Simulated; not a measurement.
Crystal: Co.

```
Co
1.0
     2.47056    0.00000    0.00000
    -1.23528    2.13957    0.00000
     0.00000    0.00000    8.08823
Co
4
Direct
  0.66667 0.33333 0.75000
  0.00000 0.00000 0.50000
  0.33333 0.66667 0.25000
  0.00000 0.00000 0.00000
```

Base run:

| Property | Result |
| --- | --- |
| Program | unnamed code |
| Functional | RPBE |
| Potentials or basis | built-in PAW |
| Cutoff | 420 eV |
| Density cutoff | 1680 eV |
| k mesh | 12 × 12 × 4 |
| Occupations | fermi-dirac, width 0.05 eV |
| Spin | collinear spin, ferromagnetic start |
| Starting moments | [2.0, 2.0, 2.0, 2.0] μB |

Its results: band gap on the k mesh none (metal or under the smearing width); pressure 10.7 GPa; net moment 6.66 μB per cell; site moments Co +1.75, +1.73 μB.

Problem. The run is repeated on the same cell with these changes: functional from RPBE to exchange-only PBE. What comes out?

Solution. Band gap on the k mesh none (metal or under the smearing width); pressure 33.2 GPa; net moment 6.79 μB per cell; site moments Co +1.79, +1.77 μB.

Caveats: the potentials were made for another functional, which shifts forces and pressure; the PAW data sets come from PBE, with cores solved anew for the run's functional, which leaves a small shift of forces and pressure; the pressure on the cell as given is tens of GPa (some runs).

Not every run made on this cell is shown here.

Time and hardware: of two timed runs behind this (inputs of 4 atoms), the shorter took 20 s of wall time and the longer 39 s, on 2 threads of Arm Neoverse V1 or Intel Xeon at 2.5 GHz (Skylake/Cascade Lake). For example: RPBE band structure, 20 s. The hosts were shared with other jobs. The program was a development build.
